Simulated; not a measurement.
# Ni: a scan of SCF settings

System: Ni, a measured crystal structure (space group Fm-3m); the cell holds 1 atom. Source: COD entry 2102257; the sample's temperature and pressure aren't taken into account, and it need not be the stable phase.

```yaml
crystal:
  lattice:
    - [0.00000, 1.77770, 1.77770]
    - [1.77770, 0.00000, 1.77770]
    - [1.77770, 1.77770, 0.00000]
  atoms:
    - { symbol: Ni, position: [0.00000, 0.00000, 0.00000] }
```

Atoms are numbered from 1 in the order listed.

Level of theory: development build ahead of 0.2.0, DFT, PBE, PAW, plane waves, scalar-relativistic.

| Setting | Value |
| --- | --- |
| Plane-wave cutoff | 420 eV |
| k-point mesh | 12×12×12 (Γ-centred) |
| Occupations | Fermi–Dirac smearing, 0.1 eV |
| Valence electrons | 18 |
| Spin | collinear, starting moments Ni1 2.00 μB |

The total moment includes the space between the atomic spheres.

The starting density is a sum of atomic densities. β is the mixing step of the charge; the magnetisation has a step of its own, which the program sets unless it is named.

With one magnetic atom in the cell its copies can only be parallel; orders in a larger cell may lie lower. Only one magnetic start was run, with no search, so the state need not be the lowest.

Command:
```sh
dft run input.yaml --threads 2 --pin off --max-ram 5120MiB --backend cpu --events-out ev --progress --plain --runs-dir out
```

Machine: 2 threads of Arm Neoverse V1 (shared host).

Each row changes the named settings. The search for lower states is off throughout, and rows that name a mixer don't switch to direct minimisation unless they say so. “A, then B” is a new run with the settings A changed by B. Counts include iterations that the program adds to test a close or to solve more bands, and some failed runs stop two short of their limit.

```csv
settings,iteration limit,outcome,wall time (s),result against the default run
default SCF settings,default,converged in 10 iterations,1.3,reference
"Broyden, β 0.4, magnetisation mixing 2.0",40,converged in 15 iterations,1.8,the same free energy
"Broyden, β 0.7, history 4, no preconditioner",40,converged in 14 iterations,1.6,the same free energy
0 bands beyond the filled ones,40,input refused,0.04,inconsistent input (scf.n_extra_bands): n_bands = 9 cannot host the net starting moment ∣Σ_I m_I∣ = 2.0000 μB: [...]
"0 bands beyond the filled ones, then 12 bands beyond the filled ones",40,converged in 10 iterations,1.5,the same free energy
"linear mixing, β 0.1, no preconditioner",40,not converged after 40 iterations,2.3,slow
"linear mixing, β 0.1, no preconditioner, then Kerker preconditioner added",40,not converged after 40 iterations,2.3,slow
"linear mixing, β 0.1, no preconditioner, then mixing history raised to 8",40,converged in 21 iterations,2.1,the same free energy
"linear mixing, β 0.1, no preconditioner, then β raised to 0.5",40,not converged after 40 iterations,6.1,cycles
"Broyden, β 1.0, history 3, no preconditioner",40,converged in 26 iterations,3,the same free energy
"Broyden, β 0.4, magnetisation mixing 0.1",40,converged in 29 iterations,2.6,the same free energy
"Broyden, β 0.9, history 4, no preconditioner",40,converged in 14 iterations,1.6,the same free energy
"linear mixing, β 0.05, no preconditioner",40,not converged after 40 iterations,2.3,slow
"linear mixing, β 0.05, no preconditioner, then iteration limit raised to 200",200,not converged after 200 iterations,10,slow
"linear mixing, β 0.05, no preconditioner, then Kerker preconditioner added",40,not converged after 40 iterations,2.3,slow
"linear mixing, β 0.05, no preconditioner, then a switch to direct minimisation allowed after 20 iterations, with a limit of 100",100,converged in 24 iterations,3.5,the same free energy
"linear mixing, β 0.05, no preconditioner, then mixing history raised to 8",40,converged in 21 iterations,2,the same free energy
```

With the default settings (MSR1 mixing, preconditioner none) the run converges, spin-polarised, site moments Ni1 0.70 μB, total 0.66 μB per cell, no gap on the k-mesh. At the default threshold and band count the same state takes 10 iterations at best (“default SCF settings”) and 29 at worst (“Broyden, β 0.4, magnetisation mixing 0.1”). 7 of 17 runs gave no result.
